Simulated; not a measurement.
**LaF3: gradients before and after relaxing the atoms**

Start: an entry of the Crystallography Open Database (COD), taken as it stands.

Space group P6_322 (No. 182); a = 7.1760, c = 7.3440 Å, γ = 120.00°.

| site | Wyckoff | site symmetry | x | y | z |
| --- | --- | --- | --- | --- | --- |
| La | 6g | .2. | 0.3333 | 0.3333 | 0.0000 |
| F7 | 12i | 1 | 0.3800 | 0.0460 | 0.1600 |
| F19 | 4f | 3.. | 0.3333 | 0.6667 | 0.0833 |
| F23 | 2b | 3.2 | 0.0000 | 0.0000 | 0.2500 |

One atom of each set is listed.

Method: Kohn–Sham DFT, PBE, plane waves and PAW, scalar-relativistic, 420 eV cutoff, Γ-centred 4×4×3 k-points, Fermi–Dirac smearing 0.02 eV.

The largest force at the start is 0.77 eV/Å. Relaxing the ions at fixed cell moves them by 0.598 Å at most (atom 22, F) and 0.323 Å rms. End positions:

La (0.3279, 0.3279, 0.0000)
F7 (0.3448, 0.0008, 0.1659)
F19 (0.3333, 0.6667, 0.0018)
F23 (0.0000, 0.0000, 0.2500)

| site | moved (Å) | first shell before | first shell after | V_zz before (10²¹ V/m²) | η before |
| --- | --- | --- | --- | --- | --- |
| La | 0.038 | 12 F at 2.47–3.02 Å | 12 F at 2.41–2.98 Å | -13.45 | 0.57 |
| F7 | 0.298 | 4 La at 2.52–2.97 Å | 4 La at 2.46–2.71 Å | -2.47 | 0.72 |
| F19 | 0.598 | 3 La at 2.47 Å | 3 La at 2.41 Å | -3.83 | 0.00 |
| F23 | 0.000 | 6 La at 3.02 Å | 6 La at 2.98 Å | 5.83 | 0.00 |

(1) How do the gradients change?

Answers

(1) 

```json
{"site": "La", "V_zz after": "13.05", "η after": "0.26", "change of V_zz": "–"}
{"site": "F7", "V_zz after": "0.84", "η after": "0.73", "change of V_zz": "–"}
{"site": "F19", "V_zz after": "-3.02", "η after": "0.00", "change of V_zz": "+0.81"}
{"site": "F23", "V_zz after": "7.58", "η after": "0.00", "change of V_zz": "+1.75"}
```

The largest change of V_zz along a kept axis is on F23, from 5.83 to 7.58. The whole tensor moves most on La, by 9.55 along its most changed direction. In per cent, |V_zz| changes by -21 to +30 on F (all sites that start above 0.5, bar those whose gradient vanishes or changes sign or whose main axis turns by over 40°). On La, F7 the largest principal value lies along another axis in the second run, so the two V_zz can't be compared directly.

Without spin–orbit coupling (the program notes it for La) the gradients can shift by some per cent, and by up to a factor of two, as the program warns.
After: At this cell the principal stresses reach 5 GPa in size with PBE, which can matter for small gradients.

Time and hardware: of two timed runs behind this (inputs of 24 atoms), the shorter took 38 s of wall time and the longer 3.5 min, on one thread of Intel Xeon Platinum 8488C (Sapphire Rapids). Launch command: `dft run input.yaml --threads 1 --pin off --max-ram 3072MiB --backend cpu --events-out ev --progress --plain --runs-dir out`. The hosts were shared, and the program was a development build.
